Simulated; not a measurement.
# Strain response of Te₂W

These are results of an electronic-structure code, DFT PBE+D3(BJ), scalar-relativistic, plane waves, PAW, not measurements. Run with 420 eV cutoff, 9×9×2 k-mesh, Gaussian smearing of 0.02 eV, no spin polarisation.

The relaxed crystal:

```xyz
6
Lattice="3.4999 0.0000 0.0000 -1.7499 3.0310 0.0000 0.0000 0.0000 13.7432" Properties=species:S:1:pos:R:3 pbc="T T T"
Te    0.0000    2.0207   12.1330
Te    1.7499    1.0103    1.6102
Te    1.7499    1.0103    5.2614
Te    0.0000    2.0207    8.4818
W     0.0000    2.0207    3.4358
W     1.7499    1.0103   10.3074
```

Deformation: biaxial strain in the a-b plane, with the length and tilt of c and the atoms relaxed, all within the symmetry that the strain leaves. Energies are extrapolated to zero smearing. Stress is positive in compression, on the Cartesian axes of the cell above. Gaps are Kohn–Sham gaps over the whole zone.

Spin-orbit coupling is left out, which matters for the bands and energies of heavy elements.

```
strain (%)  ΔE (meV/atom) a (Å) b (Å) c (Å)  σxx (GPa)  σyy (GPa)  σzz (GPa) gap (eV)
      -4.5           55.1  3.342  3.342  14.028       8.80       8.80       0.00      0.41
      -3.0           23.5  3.395  3.395  13.928       5.46       5.46       0.00      0.54
      -1.5            5.7  3.447  3.447  13.832       2.56       2.56       0.00      0.61
      +0.0            0.0  3.500  3.500  13.743       0.00       0.00      -0.01      0.69
      +1.5            5.3  3.552  3.552  13.650      -2.27      -2.27       0.00      0.68
      +3.0           20.6  3.605  3.605  13.567      -4.32      -4.32      -0.01      0.58
      +4.5           45.0  3.657  3.657  13.480      -6.17      -6.17      -0.01      0.37
```

This form isn't the usual stable structure of the compound.

Run times: 14 of the runs behind this (inputs of 6 atoms) took 8.8 to 59 s of wall time each (median 37 s), on one thread of Intel Xeon Platinum 8375C (Ice Lake). Of these: PBE+D3(BJ) single point, 8.8 s; PBE+D3(BJ) cell relaxation (6 runs), 42 to 59 s each. Launch command: `dft run input.yaml --threads 1 --pin off --max-ram 2560MiB --backend cpu --events-out ev --progress --plain --runs-dir out`. This isn't a like-for-like benchmark. The hosts were shared, so the times are rough. The program was a development build.
